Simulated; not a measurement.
**Strain and field gradients in LiNbO3**

Cell: an entry of the Crystallography Open Database (COD), its atoms then relaxed with PBE in this cell.

```
Li Nb O
1.0
     2.57510    1.48673    4.62177
    -2.57510    1.48673    4.62177
     0.00000   -2.97347    4.62177
Li Nb O
2 2 6
Cartesian
  0.0000 0.0000 3.8499
  0.0000 0.0000 10.7825
  0.0000 0.0000 -0.0606
  0.0000 0.0000 6.8721
  -0.6592 -1.4402 5.4352
  1.5768 0.1492 5.4352
  -0.9176 1.2909 5.4352
  -1.6575 -0.1958 7.7461
  0.6592 1.5333 7.7461
  0.9983 -1.3375 7.7461
```

Atom numbers follow the list; atoms alike are taken as one site, whose name carries the number of the first.

Level of theory: DFT, PBE, plane waves and PAW, scalar-relativistic, 420 eV cutoff, Γ-centred 7×7×7 k-points, Fermi–Dirac smearing 0.02 eV.

The cell is stretched along z (the third Cartesian axis of the run's cell), x and y held, and the ions relax again each time.

2 of the 3 sets of like atoms are followed.

```
strain along z (%)  Nb: V along z (10²¹ V/m²)  O: V along z (10²¹ V/m²)
                -3                       5.47                      0.61
                -2                       4.73                      0.67
                -1                       4.21                      0.75
                 0                       3.49                      0.81
                +1                       2.77                      0.88
                +2                          ?                         ?
                +3                       1.80                      1.02
```

(1) Estimate the row at +2 % from the others.

## Answers

(1) Nb: 2.32; O: 0.95. Worked for Nb: a straight line through the other 6 rows has a slope of -0.618 × 10²¹ V/m² per per cent of strain and gives 2.30 at +2 %, against 2.32 from the run; over all rows the step per per cent runs from -0.74 at the compressed end to -0.52 at the stretched end, so the response isn't a straight line. For ⁹³Nb that is 4.8 MHz of C_Q per per cent. Worked for O: a straight line through the other 6 rows has a slope of 0.068 × 10²¹ V/m² per per cent of strain and gives 0.95 at +2 %, against 0.95 from the run, so the response is nearly linear here.

Without spin–orbit coupling (the program notes it for Nb) the gradients can shift by some per cent, and by up to a factor of two, as the program warns.

Time and hardware: 7 timed runs behind this (inputs of 10 atoms) needed 17 to 32 s of wall time each (median 28 s), on 4 threads of Intel Xeon Platinum 8259CL (Skylake/Cascade Lake). Launch command: `dft run input.yaml --threads 4 --pin off --max-ram 8192MiB --backend cpu --events-out ev --progress --plain --runs-dir out`. The hosts were shared, and the program was a development build.
